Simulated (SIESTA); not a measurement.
# ZrB: equation of state with LDA

ZrB:

```
Zr B
1.0
     0.00000    2.32500    2.32500
     2.32500    0.00000    2.32500
     2.32500    2.32500    0.00000
Zr B
1 1
Direct
  0.00000 0.00000 0.00000
  0.50000 0.50000 0.50000
```

```yaml
Program: SIESTA 5.4.2
Task: equation of state
Functional: LDA
Potentials_or_basis: PseudoDojo 0.4 standard (LDA files)
Basis: DZP (energy shift 0.003 Ry; two zetas on semicore shells)
Grid_cutoff: 800 Ry
Energy_shift: 0.003 Ry
k_mesh: 10 × 10 × 10
Occupations: fermi-dirac, width 0.05 eV
Spin: no spin polarisation
```

```yaml
Equilibrium_volume: "14.13 Å³/atom (rough: see the caveat)"
Bulk_modulus: 182 GPa (rough)
```

Energy against volume, from the lowest point:
```tsv
volume (Å³/atom)	energy (meV/atom)
11.814	254.10
12.065	189.04
12.317	134.09
12.568	88.43
12.819	51.32
13.071	22.08
13.322	0.00
```

All runs of the series together: 11 min on 1 thread of Arm Neoverse V1, with other jobs on the host.

Caveat: the minimum lies near or beyond the end of the volumes run; the basis of atomic orbitals isn't converged, which shifts pressures, moduli and gaps.
